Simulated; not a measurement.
# AlGaN2: a test of stability by relaxation

The task, for AlGaN2: disturb the structure and relax it again.

Program: an electronic-structure code. Level of theory: DFT LDA, scalar-relativistic, plane waves, PAW. These are calculated values, not measurements.

2 further runs of the same task are left out: 2 set aside as unsound or not needed.

### 1 The structure to begin with

Symmetry: P-4m2, No. 115, tetragonal system. Conventional cell: a = 3.115 Å, b = 3.115 Å, c = 4.384 Å, α = 90.00°, β = 90.00°, γ = 90.00°. Around Al (site symmetry -4m2) lie 4 N at 1.88 Å. Ga (site symmetry -4m2) is surrounded by 4 N at 1.93 Å. Around N (site symmetry 2mm) lie 2 Al at 1.88 Å and 2 Ga at 1.93 Å.

As a file:

```
CELL_PARAMETERS angstrom
-3.11529 0.00000 0.00000
0.00000 0.00000 -4.38433
0.00000 -6.23057 0.00000
ATOMIC_POSITIONS crystal
Al 0.50000 0.50000 0.25000
Al 0.50000 0.50000 0.75000
Ga 0.00000 0.00000 0.50000
Ga 0.00000 0.00000 0.00000
N 0.50000 0.25995 0.50000
N 0.50000 0.25995 0.00000
N 0.00000 0.74005 0.25000
N 0.00000 0.74005 0.75000
```

It goes back to an entry of the Materials Project, which need not be the stable form.

It is built from the cell relaxed beforehand with the same method (10.64 Å³/atom).

### 2 The undisturbed cell

Input file input.yaml:

```yaml
crystal:
  lattice:
    - [-3.1152864669, 0.0, 0.0]
    - [0.0, 0.0, -4.3843302008]
    - [0.0, -6.2305729338, 0.0]
  atoms:
    - { symbol: Al, position: [0.5, 0.5, 0.25] }
    - { symbol: Al, position: [0.5, 0.5, 0.75] }
    - { symbol: Ga, position: [1.0, 0.0, 0.5] }
    - { symbol: Ga, position: [1.0, 0.0, 0.0] }
    - { symbol: "N", position: [0.5, 0.2599486746, 0.5] }
    - { symbol: "N", position: [0.5, 0.2599486746, 0.0] }
    - { symbol: "N", position: [0.0, 0.7400513254, 0.25] }
    - { symbol: "N", position: [0.0, 0.7400513254, 0.75] }
basis:
  ecutwfc: 420
kpoints:
  mp_grid: { grid: [8, 6, 4] }
hamiltonian:
  xc: lda
scf:
  occupations: { method: gaussian, width: 0.05 }
output:
  forces: true
  stress: true
  eigenvalues: true
  write_density: true
  write_potential: true
  elf: true
  volumetric_format: npy
```

Run with:

```sh
$ dft run input.yaml --threads 1 --pin off --max-ram 2560MiB --backend cpu --events-out ev --progress --plain --runs-dir out
```

Output (excerpt; [...] marks lines left out):

```text
Warning: RAYON_NUM_THREADS=1 ignored (pool sized by the plan → 1); use --threads N
[...]
Pseudopotentials: kind: paw
Pseudopotential: Al, paw, valence charge 3, recommended cutoff 420 eV (normal), Al.paw
Pseudopotential: Ga, paw, valence charge 13, recommended cutoff 420 eV (normal), Ga.paw
Pseudopotential: N, paw, valence charge 5, recommended cutoff 420 eV (normal), N.paw
Functional definition: SPW92
[...]
Crystal: 8 atoms, lattice volume = 85.100 Å³
Basis set: ecut = 420 eV, 1673 PW (Γ)
Bands: 34, of which v1, the nominal top of the filled ones, is band 26 counted from 1 (25 counted from 0)
Symmetry: 8 space group operations
Space group: P-4m2 (ITA 115), of the structure as read, at distance tolerance 4.4e-5 Å
k-points: 60 of 192 (time reversal used)
[...]
SCF iter   1: F=—  HF=-9943.816629 eV  |F-HF|=—  |Δ(HF+E_count)|=         —  Δρ=1.13e-2  dr2=1.08e-1  ethr=1.77e-3  ⟨swp⟩=6.4  Hψ=8912  notcnv=0  defer=9
[...]
SCF iter   6: F=-9943.783600 eV  HF=-9943.783600 eV  |F-HF|=3.56e-8  |Δ(HF+E_count)|=   2.23e-6  Δρ=1.25e-5  dr2=9.40e-8  ethr=1.92e-10  ⟨swp⟩=11.0  Hψ=14176  notcnv=0
[...]
SCF converged after 6 iterations
Free energy (F): -9943.783600 eV
[...]
E sigma→0 (E₀):  -9943.783600 eV
Fermi energy:    9.945383 eV
[...]
--- Forces (eV/Å), atoms counted from 1 ---
  atom   1  Al     0.00000000     0.00000000    -0.00000047
  atom   2  Al     0.00000000     0.00000000    -0.00000047
  atom   3  Ga     0.00000000     0.00000000     0.00000018
  atom   4  Ga     0.00000000     0.00000000     0.00000018
  atom   5  N      0.00000000     0.00000000    -0.00052813
  atom   6  N      0.00000000     0.00000000    -0.00052813
  atom   7  N      0.00000000    -0.00000000     0.00052802
  atom   8  N      0.00000000    -0.00000000     0.00052802
[...]
--- Stress (GPa, compression-positive) ---
       -0.004652       0.000000       0.000000
        0.000000      -0.004657       0.000000
        0.000000       0.000000      -0.008889
  P = ⅓ Tr σ = -0.0061 GPa (-0.061 kbar)
--- Band table (eV; the first three rows and the last of 60) ---
[...]
```

Run time: 6.7 s. Hardware: 1 thread of Oxide Virtual Turin-like (Zen 5), shared host; peak memory 0.44 GiB.

Density in a lattice plane of the grid's cell (edges 4.38 and 6.23 Å, at 0.000 of the third edge), which holds Ga and N.

Ten even steps from '0' (0.05 e/Å³) to '9' (52.59 e/Å³):
```
3100000000000001
0000000000000000
0000000000000000
0000000000000000
0000000000000000
0000000000000000
0000000000000000
0000000000000000
3100000000000001
9400000000000004
3100000000000001
0000000000000000
0000000000000000
0000000000000000
0000000000000000
0000000000000000
0000000000000000
0000000000000000
3100000000000001
9400000000000004
```
Columns run along the first of these edges and rows up along the second, over one cell in 16 and 20 even steps from the bottom left corner. Atoms in the plane (fractional): Ga at (0.00, 0.50), Ga at (0.00, 0.00), N at (0.74, 0.25), N at (0.74, 0.75).

ELF in the same plane.

Ten even steps from '0' (0.02) to '9' (0.82):
```
0012110000123210
1222100013577532
2221100147899984
4210001379965897
5200001489930498
4210001379965897
2221100147899984
1222100013577532
0012110000123210
4012110000011210
0012110000123210
1222100013577532
2221100147899984
4210001379965897
5200001489930498
4210001379965897
2221100147899984
1222100013577532
0012110000123210
4012110000011210
```
Columns run along the first of these edges and rows up along the second, over one cell in 16 and 20 even steps from the bottom left corner. Atoms in the plane (fractional): Ga at (0.00, 0.50), Ga at (0.00, 0.00), N at (0.74, 0.25), N at (0.74, 0.75).

Both are smooth fields of the valence electrons: close to the nuclei they are not physical.

Maxima of ELF outside the ion cores: 0.90 on the N–Al line, 0.7 Å from N; 0.83 in the shell around N, 0.7 Å from N.

The cell is repeated 2 times, 8 atoms in all. Reference values: F = -9943.7836 eV; pressure -0.01 GPa; largest force 0.001 eV/Å; gap on the mesh 3.05 eV.

### 3 The disturbance

Cell sheared at random, sigma 0.01, atoms nudged by 0.01 Å. Displacements in the unstrained cell, with the mean shift removed:

| atom | ux (Å) | uy (Å) | uz (Å) |
| --- | --- | --- | --- |
| Al1 | -0.004 | -0.007 | 0.001 |
| Al2 | -0.002 | 0.004 | -0.013 |
| Ga3 | 0.007 | -0.006 | 0.010 |
| Ga4 | -0.003 | -0.006 | 0.009 |
| N5 | 0.012 | 0.002 | 0.011 |
| N6 | -0.022 | 0.014 | 0.001 |
| N7 | 0.013 | 0.010 | -0.006 |
| N8 | 0.000 | -0.011 | -0.013 |

Strain (xx, yy, zz, yz, xz, xy; engineering shear): (-0.0051, 0.0025, 0.0026, -0.0107, -0.0251, -0.0103).

### 4 The disturbed cell, one point

Input file input.yaml:

```yaml
crystal:
  lattice:
    - [-3.0994918228, 0.0160870322, 0.0390276941]
    - [0.0549260235, 0.0235002781, -4.3956287046]
    - [0.0321740644, -6.2461059149, 0.0333962521]
  atoms:
    - { symbol: Al, position: [0.501167219, 0.4998488294, 0.2510680759] }
    - { symbol: Al, position: [0.5007888578, 0.503000596, 0.7493446435] }
    - { symbol: Ga, position: [0.9978845587, -0.0023722232, 0.5010339295] }
    - { symbol: Ga, position: [1.0010804853, -0.002024499, 0.0010073322] }
    - { symbol: "N", position: [0.4961259561, 0.2573287377, 0.4997129942] }
    - { symbol: "N", position: [0.5070665357, 0.2597984892, -0.002287838] }
    - { symbol: "N", position: [-0.0042606828, 0.7413430499, 0.2483761358] }
    - { symbol: "N", position: [0.0001470701, 0.7430770201, 0.7517447269] }
basis:
  ecutwfc: 420
kpoints:
  mp_grid: { grid: [8, 6, 4] }
hamiltonian:
  xc: lda
scf:
  occupations: { method: gaussian, width: 0.05 }
output:
  forces: true
  stress: true
  eigenvalues: true
```

Run with:

```sh
$ dft run input.yaml --threads 1 --pin off --max-ram 2560MiB --backend cpu --events-out ev --progress --plain --runs-dir out
```

Output (excerpt; [...] marks lines left out):

```text
Warning: RAYON_NUM_THREADS=1 ignored (pool sized by the plan → 1); use --threads N
[...]
[... 5 set-up lines as earlier in the session ...]
[...]
Crystal: 8 atoms, lattice volume = 85.080 Å³
Basis set: ecut = 420 eV, 1671 PW (Γ)
Bands: 34, of which v1, the nominal top of the filled ones, is band 26 counted from 1 (25 counted from 0)
Symmetry: 1 space group operations
Space group: P1 (ITA 1), of the structure as read, at distance tolerance 4.4e-5 Å
k-points: 100 of 192 (time reversal used)
[...]
SCF iter   1: F=—  HF=-9943.748787 eV  |F-HF|=—  |Δ(HF+E_count)|=         —  Δρ=1.13e-2  dr2=1.07e-1  ethr=1.77e-3  ⟨swp⟩=6.4  Hψ=14940  notcnv=0  defer=11
[...]
SCF iter   6: F=-9943.716017 eV  HF=-9943.716017 eV  |F-HF|=3.90e-8  |Δ(HF+E_count)|=   2.15e-6  Δρ=1.24e-5  dr2=9.06e-8  ethr=1.92e-10  ⟨swp⟩=7.2  Hψ=16226  notcnv=0
[...]
SCF converged after 6 iterations
Free energy (F): -9943.716017 eV
[...]
E sigma→0 (E₀):  -9943.716017 eV
Fermi energy:    9.978571 eV
[...]
--- Forces (eV/Å), atoms counted from 1 ---
  atom   1  Al     0.46607804     0.20392693     0.25810070
  atom   2  Al     0.28235675    -0.16065249     0.35509597
  atom   3  Ga     0.28388669     0.00107438    -0.06749208
  atom   4  Ga     0.04968433    -0.01854116    -0.35782835
  atom   5  N     -0.33469283     0.04636729    -0.32823052
  atom   6  N      0.10250949    -0.17060163    -0.13314915
  atom   7  N     -0.54253063    -0.24523141     0.08798482
  atom   8  N     -0.30726179     0.34365028     0.18552273
[...]
--- Stress (GPa, compression-positive) ---
        1.865765       0.700595       5.634547
        0.700595      -1.149577       1.831054
        5.634548       1.831054       0.053411
  P = ⅓ Tr σ = 0.2565 GPa (2.565 kbar)
--- Band table (eV; the first three rows and the last of 100) ---
[...]
```

Wall time 12 s (1 thread of Oxide Virtual Turin-like (Zen 5), shared host); peak memory 0.51 GiB.

### 5 Relaxing from there

Edit input.yaml of step 4 so:

```diff
@@ -26 +26,5 @@
   eigenvalues: true
+relax:
+  adjacent_minimum: "off"
+  f_tol: 0.01
+  max_steps: 80
```

Run with:

```sh
$ dft run input.yaml --threads 1 --pin off --max-ram 2560MiB --backend cpu --events-out ev --progress --plain --runs-dir out
```

Output (excerpt; [...] marks lines left out):

```text
Warning: output.stress: scf.convergence.dr2_threshold = 1e-7 eV (the SCF's general default) is looser than the 8e-10 eV advised for a printed stress (1e-10 eV for each atom of the cell: 8). What an SCF threshold leaves in a stress goes as its square root, and in the free energy as the [...]
Warning: RAYON_NUM_THREADS=1 ignored (pool sized by the plan → 1); use --threads N
[...]
[... 5 set-up lines as earlier in the session ...]
[...]
Crystal: 8 atoms, lattice volume = 85.080 Å³
Basis set: ecut = 420 eV, 1671 PW (Γ)
Bands: 34, of which v1, the nominal top of the filled ones, is band 26 counted from 1 (25 counted from 0)
[... 2 set-up lines as earlier in the session ...]
k-points: 100 of 192 (time reversal used)
[...]
  atom   8  N      0.00040136    -0.00000361    -0.00008599
[...]
--- Stress (GPa, compression-positive) ---
        1.450517       0.716351       4.244321
        0.716351      -1.083576       1.881285
        4.244318       1.881285      -0.258599
  P = ⅓ Tr σ = 0.0361 GPa (0.361 kbar)
--- Band table (eV; the first three rows and the last of 100) ---
[...]
--- Relaxed structure (4 steps of the walk, 4 accepted, 0 SCFs on fresh bases) ---
  F+E_penalty+E_count = -9943.74504398 eV   max|allowed force component| = 1.227e-3 eV/Å
  atoms:
    - { symbol: Al, position: [0.4980558253528403, 0.4994302650908233, 0.25037222239504286] }
    - { symbol: Al, position: [0.4980567133882735, 0.4994302677445739, 0.7503726648705286] }
    - { symbol: Ga, position: [0.9965150457317741, -0.000697344584290641, 0.5007188028498564] }
    - { symbol: Ga, position: [0.996525279130943, -0.0006957163729197722, 0.0007169427794651228] }
    - { symbol: N, position: [0.5021434344088106, 0.2605243264193904, 0.49932576554320357] }
    - { symbol: N, position: [0.502152857973463, 0.2605268375814199, -0.0006766283018735168] }
    - { symbol: N, position: [0.0032754444448103263, 0.7407418909645562, 0.2495850593129895] }
    - { symbol: N, position: [0.0032753994690849428, 0.7407394732564468, 0.7495851705507875] }
```

It took 36 s on 1 thread of Oxide Virtual Turin-like (Zen 5), shared host; peak memory 0.54 GiB.

Step by step:

```
step  energy from step 1 (eV/cell)  largest force component (eV/Å)
   1                        0.0000                          0.5425
   2                       -0.0198                          0.3611
   3                       -0.0290                          0.0285
   4                       -0.0290                          0.0012
```

Step 1 is the start.

### 6 Summary of results

| quantity | value |
| --- | --- |
| cost of the disturbance | 8.4 meV/atom |
| end of the relaxation, from the reference | +4.8 meV/atom |
| final space group | P1 (tolerance 0.05 Å; reference P-4m2) |

In words: It ends 4.8 meV/atom above the reference, since the strained cell was held fixed.
